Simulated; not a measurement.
## A series in volume per atom on ScPd3

All results are calculated. Periodic Kohn-Sham DFT of a crystal at fixed atoms; pressure and stress are positive in compression; the energy is the free energy less that of spherical unpolarised free atoms; site moments are those in the method's own spheres, positive along +z.

Cell of the first row (space group Pm-3m, No. 221):
```
CELL_PARAMETERS angstrom
3.88800 0.00000 0.00000
0.00000 3.88800 0.00000
0.00000 0.00000 3.88800
ATOMIC_POSITIONS crystal
Sc 0.00000 0.00000 0.00000
Pd 0.00000 0.50000 0.50000
Pd 0.50000 0.00000 0.50000
Pd 0.50000 0.50000 0.00000
```

Settings of every row: method all-electron LAPW; functional PBEsol; relativity scalar; k mesh 8x8x8; filling fermi-dirac; smearing width 0.05 eV; basis error target 1 meV/atom; nucleus gaussian.

Atom start moment: 0 on all atoms.

```csv
row,volume per atom (Å³),energy less free atoms (eV/atom),pressure (GPa)
1,14.693,-5.4208,7.718
2,15.318,-5.4351,-0.048
3,15.631,?,?
4,15.787,-5.4279,-4.766
5,16.256,-5.408,-8.701
```

Question: what energy less free atoms and pressure should row 3 give?

Worked fit of energy less free atoms. Take u = (V_r/V)^(2/3) − 1 with V_r = 15.553 Å³ an atom, which is twice the finite (Eulerian) strain; such expansions in the strain, on which the Birch-Murnaghan equation of state is built, carry the rest volume and the bulk modulus. The shown rows have u = 0.03865, 0.0102, -0.00991, -0.02904. Least squares give energy less free atoms = −5.43323 − 0.3586 × u + 17.593 × u² eV/atom; a straight line predicts inner rows, each left out in turn, worse (root mean square 0.013 against 0.0001 eV/atom). All shown rows lie on it to the printed digit. Its lowest point lies at u = 0.0102, or V = 15.32 Å³ an atom, and the curvature there gives the bulk modulus at fixed shape and fractions, B = (4/9)(1 + u)² E″(u)/V = 167 GPa. The withheld row has u = -0.00333, so the fit gives −5.43323 − 0.3586 × (-0.00333) + 17.593 × (-0.00333)² = -5.4318 eV/atom.

The calculation gave -5.4318 eV/atom. The fit meets it to the printed digit.

Worked fit of pressure. Take u = (V_r/V)^(2/3) − 1 with V_r = 15.553 Å³ an atom, which is twice the finite (Eulerian) strain; such expansions in the strain, on which the Birch-Murnaghan equation of state is built, carry the rest volume and the bulk modulus. The shown rows have u = 0.03865, 0.0102, -0.00991, -0.02904. Least squares give pressure = −2.5195 + 235.102 × u + 769.35 × u² GPa; a straight line predicts inner rows, each left out in turn, worse (root mean square 0.56 against 0.016 GPa). The rows lie off it by 0.002, -0.007, 0.008, -0.003 (root mean square 0.0056 GPa). The pressure vanishes at u = 0.0104, or V = 15.31 Å³ an atom, and there the bulk modulus at fixed shape and fractions is B = −V dP/dV = (2/3)(1 + u) dP/du = 169 GPa. The withheld row has u = -0.00333, so the fit gives −2.5195 + 235.102 × (-0.00333) + 769.35 × (-0.00333)² = -3.294 GPa.

The calculation gave -3.287 GPa. The fit lies 0.007 GPa (0.043 % of the column's range) below it; its largest miss of a shown row is 0.008 GPa.

Cost: 5 timed runs behind this (inputs of 4 atoms) needed 29 to 44 s of wall time each (median 29 s), on one thread of Intel Xeon 6975P-C (Granite Rapids). Launch command: `dft run input.yaml --threads 1 --pin off --max-ram 4096MiB --backend cpu --events-out ev --progress --plain --runs-dir out`. The hosts were shared, and the program was a development build.
